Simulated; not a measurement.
AlN as a strained film

These are results of DFT PBE, scalar-relativistic, plane waves, PAW, not measurements. (420 eV cutoff, 12×12×6 k-mesh, Gaussian smearing of 0.02 eV, no spin polarisation)

The relaxed crystal:

```
Al N
1.0
     3.13021    0.00000    0.00000
    -1.56510    2.71084    0.00000
     0.00000    0.00000    5.01804
Al N
2 2
Direct
  0.66667 0.33333 0.49923
  0.33333 0.66667 0.99923
  0.66667 0.33333 0.88077
  0.33333 0.66667 0.38077
```

The a-b plane is strained alike in both directions, as on a substrate, while c and the atoms relax within the symmetry that the strain leaves. Stress is positive in compression; energies are free energies at the smearing used, per atom.

```tsv
strain (%)	c (Å)	σ in plane (GPa)	ΔE (meV/atom)
-4.5	5.1332	23.95	66.66
-3.0	5.0966	15.08	28.67
-1.5	5.0586	7.11	6.93
+0.0	5.0180	0.01	0.00
+1.5	4.9748	-6.27	6.42
+3.0	4.9275	-11.76	24.69
+4.5	4.8737	-16.46	53.32
```

**Question.** Get the biaxial modulus twice, from the stresses and from the energies of the innermost pair.

**Answer.** From stress: M = −Δσ/Δε = (7.11 − (-6.27)) / 0.030 = 446 GPa. Two in-plane directions each store σε/2, so the energy density is Mε²: M = (mean ΔE)/(V ε²) = 6.68 meV / (10.645 Å³ × 0.015²) × 0.16022 GPa Å³/meV = 447 GPa. The two agree.

**Question.** How well does Mε², with M from the stresses, predict the outermost points?

**Answer.** 60.0 meV predicted against 66.7 computed at -4.5 %; 60.0 meV predicted against 53.3 computed at +4.5 %. Compression costs more than stretching, the usual sign of bonds that stiffen as they shorten.

**Question.** How does c respond, and up to what thickness can a film with 1 % or 2 % misfit stay coherent on a thick substrate?

**Answer.** c answers with ε_c = −0.56 ε. In an isotropic solid that ratio is 2ν/(1 − ν), so ν = r/(2 + r) = 0.22. A film of thickness h stores Mε²h per area, 44.6 mJ/m² per nm at 1 %. The Matthews–Blakeslee balance for pure edge misfit dislocations, h = b/(8πf(1 + ν)) × (ln(h/b) + 1), with b taken as the in-plane vector a = 3.13 Å, solved by iteration, gives 3.5 nm at f = 1 % and 1.2 nm at 2 %. This is an isotropic estimate in which the moduli cancel; the real Burgers vector, glide system, anisotropy and slow kinetics can shift it by a factor of a few, mostly upward.

Cost: 7 runs of about 3.4 core-minutes in all, on Arm Neoverse V1 (shared hosts).